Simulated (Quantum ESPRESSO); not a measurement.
# LiBr under changes of volume

One of the cells (20.812 Å³/atom); the others are scaled copies at fixed shape and fractional positions:

```
Br Li
1.0
     0.00000    2.75065    2.75065
     2.75065    0.00000    2.75065
     2.75065    2.75065    0.00000
Br Li
1 1
Cartesian
  2.7506 2.7506 2.7506
  0.0000 0.0000 0.0000
```

- Program: Quantum ESPRESSO 7.5
- Functional: PBEsol
- Potentials or basis: GBRV 1.5 PBEsol
- Cutoff: 612 eV
- Density cutoff: 4898 eV
- k mesh: 8 × 8 × 8
- Occupations: fermi-dirac, width 0.05 eV
- Spin: no spin polarisation

| volume (Å³/atom) | energy over the lowest point (meV/atom) | pressure (GPa) | gap on the mesh (eV) |
| --- | --- | --- | --- |
| 19.563 | 0.12 | 0.3 | 5.04 |
| 19.979 | 0.00 | -0.3 | 4.94 |
| 20.395 | 1.38 | -0.8 | 4.85 |
| 20.812 | 4.10 | -1.3 | 4.76 |
| 21.228 | 8.02 | -1.7 | 4.68 |
| 21.644 | ? | ? | ? |
| 22.060 | 18.95 | -2.5 | 4.53 |

Task: What does the run at 21.644 Å³/atom give?

Result: Energy over the lowest point 13.01 meV/atom; pressure -2.1 GPa; gap on the mesh 4.60 eV.

Worked out: A Birch-Murnaghan fit of order 3 (a polynomial in V^(-2/3)) to the other rows has its minimum at 19.80 Å³/atom with B0 = V·E''(V) = 29 GPa and B' = 4.3. It gives 13.01 meV/atom at 21.644 Å³/atom, against the run's 13.01, and -dE/dV = -2.1 GPa, against -2.1. A straight line through the other rows of the gap, of slope -4.24 eV per unit of ln V (its deformation potential), gives 4.60 eV, against the run's 4.60.

Energies are extrapolated to zero smearing.

Spin-orbit coupling on Br is left out.

Run times: 7 timed runs behind this (PBEsol single point; inputs of 2 atoms) took 8 to 12 s of wall time each (median 8.6 s), on 2 MPI ranks of Intel Xeon Platinum 8259CL (Skylake/Cascade Lake). Launch command: `OMP_NUM_THREADS=1 mpirun -n 2 pw.x -nk 2 -in pw.in > pw.out`. The hosts were shared with other jobs, which can slow a run.
